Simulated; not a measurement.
GdAlO3:

```
CELL_PARAMETERS angstrom
3.73533 0.00000 0.00000
0.00000 3.73533 0.00000
0.00000 0.00000 3.73533
ATOMIC_POSITIONS crystal
Gd 0.00000 0.00000 0.00000
Al 0.50000 0.50000 0.50000
O 0.50000 0.50000 0.00000
O 0.50000 0.00000 0.50000
O 0.00000 0.50000 0.50000
```

The cell comes from a database or a generator and needn't be the stable form of this composition.

- Program: an electronic-structure code
- Task: relaxation of cell and atoms
- Functional: PBEsol
- Potentials or basis: built-in PAW
- Cutoff: 420 eV (not typed: the program's choice for these potentials)
- k mesh: 7 × 7 × 7
- Occupations: fermi-dirac, width 0.05 eV
- Spin: collinear spin, ferromagnetic start
- Starting moments: [7.0, 0.0, 0.0, 0.0, 0.0] μB

At the start: volume 10.42 Å³/atom.

**Question.** Where does the relaxation end?

**Answer.** It ends after 7 steps and the volume is 10.10 Å³/atom (-3.1 %); space group Pm-3m (No. 221, to 0.05 Å); moment 7.00 μB per cell.

Step by step:
```csv
step,energy change (eV),largest force (eV/Å),volume (Å³)
1,0.0000,0.0000,52.12
2,-0.0332,0.0000,51.04
3,-0.0386,0.0000,50.55
4,-0.0385,0.0000,50.57
5,-0.0320,0.0000,50.57
6,-0.0324,0.0000,50.51
7,-0.0322,0.0000,50.51
```

Final structure:
```xyz
5
Lattice="3.6966 0.0000 0.0000 0.0000 3.6966 0.0000 0.0000 0.0000 3.6966" Properties=species:S:1:pos:R:3 pbc="T T T"
Gd    0.0000    0.0000    0.0000
Al    1.8483    1.8483    1.8483
O     1.8483    1.8483    0.0000
O     1.8483    0.0000    1.8483
O     0.0000    1.8483    1.8483
```

Caveat: the plane-wave basis is chosen anew once the cell has moved, so the energies of steps on either side of that aren't comparable; the pressure holds a Pulay correction of +0.8 GPa for the finite cutoff; a cell with one magnetic atom can't hold antiferromagnetic order, which such compounds often take; without U or exact exchange the f levels are misplaced, which can shift volumes; the PAW data sets come from PBE, with cores solved anew for the run's functional, which leaves a small shift of forces and pressure.

A run of the PBEsol cell relaxation behind this (5 atoms in its input) took 35 s of wall time on one thread of Intel Xeon at 2.3 GHz, with a peak memory of 0.41 GiB. Launch command: `dft run input.yaml --threads 1 --pin off --max-ram 3584MiB --backend cpu --events-out ev --progress --plain --runs-dir out`. The host was shared, so the time is rough. The program was a development build.
